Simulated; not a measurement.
The system is InBi.

```
Bi In
1.0
     4.95890    0.00000    0.00000
     0.00000    4.95890    0.00000
     0.00000    0.00000    4.83960
Bi In
2 2
Cartesian
  2.4794 0.0000 2.9434
  0.0000 2.4794 1.8962
  2.4794 2.4794 0.0000
  0.0000 0.0000 0.0000
```

* Program: an electronic-structure code
* Task: relaxation of cell and atoms
* Functional: RPBE
* Potentials or basis: built-in PAW
* Cutoff: 420 eV (not typed: the program's choice for these potentials)
* k mesh: 6 × 6 × 6
* Occupations: fermi-dirac, width 0.05 eV
* Spin: no spin polarisation

At the start: volume 29.75 Å³/atom.

Task: Where does the relaxation end?

Result: It ends after 7 steps and the volume is 32.49 Å³/atom (+9.2 %); space group P4/nmm (No. 129, to 0.05 Å).

Step by step:
| step | energy change (eV) | largest force (eV/Å) | volume (Å³) |
| --- | --- | --- | --- |
| 1 | 0.0000 | 0.1876 | 119.01 |
| 2 | -0.0888 | 0.1327 | 130.76 |
| 3 | -0.0973 | 0.0523 | 129.16 |
| 4 | -0.0995 | 0.0350 | 129.53 |
| 5 | -0.1004 | 0.0034 | 129.81 |
| 6 | -0.1004 | 0.0004 | 129.96 |
| 7 | -0.1027 | 0.0003 | 129.96 |

Final structure:
```yaml
crystal:
  lattice:
    - [5.04370, 0.00000, 0.00000]
    - [0.00000, 5.04370, 0.00000]
    - [0.00000, 0.00000, 5.10870]
  atoms:
    - { symbol: Bi, position: [0.50000, 0.00000, 0.61884] }
    - { symbol: Bi, position: [0.00000, 0.50000, 0.38116] }
    - { symbol: In, position: [0.50000, 0.50000, 0.00000] }
    - { symbol: In, position: [0.00000, 0.00000, 0.00000] }
```

Caveat: the plane-wave basis is chosen anew once the cell has moved, so the energies of steps on either side of that aren't comparable; the PAW data sets come from PBE, with cores solved anew for the run's functional, which leaves a small shift of forces and pressure.

Cost: the RPBE cell relaxation behind this (4 atoms in its input) needed 33 s (wall time) on 2 threads of Arm Neoverse V1, with a peak memory of 0.49 GiB. The command was `dft run input.yaml --threads 2 --pin off --max-ram 5120MiB --backend cpu --events-out ev --progress --plain --runs-dir out`. The host was shared, so the time is rough. The program was a development build.
